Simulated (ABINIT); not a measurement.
Here is an ABINIT 10.8.3 (patched build) calculation.

run.py

```python
import json, os
import numpy as np
from ase.units import GPa
from ase.calculators.abinit import Abinit, AbinitProfile
from ase.io import read

atoms = read('TlSe.cif')

profile = AbinitProfile(command='abinit', pp_paths=[os.path.abspath('pseudos')])
params = dict(
    pps='pawxml', xc='PBE',
    ecut=598.6505,
    pawecutdg=1197.301,
    pawxcdev=0,
    kptopt=1,
    ngkpt=[7, 7, 7],
    nshiftk=1,
    shiftk=[0.0, 0.0, 0.0],
    ixc=11,
    nband=14,
    occopt=3,
    tsmear=0.05,
    nstep=100,
    tolvrs=1e-09,
    prtwf=0,
    prtden=0,
)

atoms.calc = Abinit(profile=profile, directory='run', **params)
energy = atoms.get_potential_energy()
forces = atoms.get_forces()
stress = atoms.get_stress()
print(f'energy {energy:.6f} eV')
print('forces (eV/A)')
print(np.round(forces, 5))
print('stress (GPa, Voigt, tension positive)', np.round(stress / GPa, 4))
json.dump(dict(energy=energy, forces=forces.tolist(), stress=stress.tolist(), cell=atoms.cell.tolist(), frac=atoms.get_scaled_positions(wrap=False).tolist()), open('results.json', 'w'))
```

Contents of TlSe.cif:

```cif
data_TlSe
_cell_length_a 3.75265400
_cell_length_b 3.75265400
_cell_length_c 3.75265400
_cell_angle_alpha 90.00000000
_cell_angle_beta 90.00000000
_cell_angle_gamma 90.00000000
_space_group_name_H-M_alt 'P1'
_space_group_name_Hall 'P 1'
_space_group_IT_number 1
loop_
_space_group_symop_operation_xyz
'x,y,z'
loop_
_atom_site_label
_atom_site_type_symbol
_atom_site_symmetry_multiplicity
_atom_site_Wyckoff_symbol
_atom_site_fract_x
_atom_site_fract_y
_atom_site_fract_z
_atom_site_occupancy
Tl1 Tl 1 a 0.5000000000 0.5000000000 0.5000000000 1
Se1 Se 1 a 0.0000000000 0.0000000000 0.0000000000 1
```

Potentials or basis: JTH PAW PBE v2.0.

Command:

```console
$ python run.py
```

Estimate the band gap on the k mesh.

none (metal or under the smearing width).

Estimate the pressure.

0.0 GPa.

The run has no spin-orbit coupling, so splittings on Tl are missing.

Time and hardware: the PBE single point behind this (2 atoms in its input) took 22 s on one thread of Arm Neoverse V1. The host was shared, so the time is rough.
